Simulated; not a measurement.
**MgAu₃: how the energy converges with the cutoff**

MgAu₃, I4/mmm, a = 4.082 Å, c = 8.320 Å. The structure is a Materials Project entry; whether it is the stable form wasn't checked. The program: PBE, PAW, cutoff varied, Γ-centred 14×14×14 mesh on 4 atoms, Gaussian smearing 0.10 eV; no spin polarisation. Single points at one geometry, the cutoff alone changed; ΔE is the energy at zero smearing over the run at 600 eV (runs within 0.3 meV/atom of it are left out). The runs up to 350 eV lie under the cutoff recommended for these PAW datasets.

```
cutoff (eV)  ΔE (meV/atom)
        200        7692.18
        250         982.48
        300          88.46
        350           5.39
        420              ?
```

**Question.** Assume ΔE falls exponentially with the cutoff, fit y = ln ΔE against x, the cutoff in eV, to the other rows, and predict the missing value.

**Answer.** y = 8.948, 6.890, 4.483, 1.685. Means x = 275.0, y = 5.5015; Σ(Δx)² = 12500, ΣΔxΔy = -604.9; the slope is their ratio. y = 18.81 − 0.04839 x, a factor of ten per 48 eV. At 420 eV this gives ΔE = 0.22 meV/atom. The run gave 1.16, a ratio of 0.19. Between neighbouring rows the decay runs from a factor of ten per 41 eV to one per 105 eV, so one exponential is only a rough guide. The fast fall gives way to a slow tail, so a fit to low cutoffs promises convergence too early.

Cost: 7 of the runs behind this (PBE single point; inputs of 4 atoms) took 7.5 to 24 s of wall time each (median 14 s), on 2 threads (processor not recorded). The program was a development build.
